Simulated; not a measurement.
Polymorphs of Br

These are results of an electronic-structure code, DFT PBEsol, scalar-relativistic, plane waves, PAW, not measurements. Settings: cutoff 420 eV, Γ-centred meshes no coarser than 0.19 Å⁻¹ for metals and 0.3 Å⁻¹ for insulators (2π included), Gaussian smearing.

These are static lattice energies at zero pressure. The comparison covers the computed candidates alone. For metals, differences of a few meV/atom aren't resolved. No dispersion correction is applied, so the spacing between layers, chains or molecules is poorly fixed, and with it the volume and density (Br Cmce, Br Immm, Br P6/mmm, Br I4/mmm, Br P6_3/mmc). No run is spin-polarised.

| # | started from | space group | atoms | V (Å³/atom) | ΔE (meV/atom) | gap on mesh (eV) |
| --- | --- | --- | --- | --- | --- | --- |
| 1 | database cell | Cmce (No. 64) | 4 | 30.9 | 0 | 1.21 |
| 2 | database cell | Immm (No. 71) | 1 | 30.0 | 92 | 0.00 |
| 3 | simple hexagonal type, changed | P6/mmm (No. 191) | 1 | 31.9 | 100 | 0.00 |
| 4 | lonsdaleite type, changed | P6_3/mmc (No. 194) | 4 | 34.5 | 106 | 0.26 |
| 5 | omega type, changed | P6/mmm (No. 191) | 3 | 31.1 | 110 | 0.00 |
| 6 | database cell | I4/mmm (No. 139) | 1 | 28.9 | 134 | 0.00 |
| 7 | alpha-boron type, changed | R-3m (No. 166) | 12 | 37.6 | 152 | 0.00 |
| 8 | graphite type, changed | P6_3/mmc (No. 194) | 4 | 40.6 | 379 | 0.00 |
| 9 | trigonal selenium type, changed | Pm-3m (No. 221) | 1 | 27.5 | 380 | 0.00 |
| 10 | dhcp type, changed | P6_3/mmc (No. 194) | 4 | 26.6 | 427 | 0.00 |
| 11 | samarium (9R) type, changed | R-3m (No. 166) | 3 | 26.4 | 433 | 0.00 |
| 12 | hcp type, changed | P6_3/mmc (No. 194) | 2 | 25.8 | 440 | 0.00 |
| 13 | beta-tin type | I4_1/amd (No. 141) | 2 | 28.4 | 465 | 0.00 |
| 14 | beta-tungsten (A15) type | Pm-3n (No. 223) | 8 | 23.9 | 481 | 0.00 |
| 15 | database cell | Pm-3m (No. 221) | 3 | 28.9 | 547 | 0.00 |

The lowest structure: Space group Cmce (No. 64), orthorhombic, a = 7.200 Å, b = 4.023 Å, c = 8.533 Å. Around Br lie 1 Br at 2.40 Å.

Space group Cmce (No. 64). a = 7.200 Å, b = 4.023 Å, c = 8.533 Å, α = 90.00°, β = 90.00°, γ = 90.00°
```tsv
atom	site	symmetry	x	y	z
Br	8f	m..	0.5000	0.3459	0.1201
```

The second: Space group Immm (No. 71), orthorhombic, a = 2.592 Å, b = 3.217 Å, c = 7.202 Å. Br has 2 Br at 2.59 Å and 2 Br at 3.22 Å.

Wall time of the runs, where recorded: PBEsol relaxation (2 atoms), 25 s on one thread; PBEsol cell relaxation (21 runs), 8.6 s to 3.8 min each on 1 to 2 threads. They ran on Arm Neoverse V1 or Arm Neoverse V2 (where recorded). This isn't a like-for-like benchmark. Some hosts were shared, so the times are rough. The program was a development build.
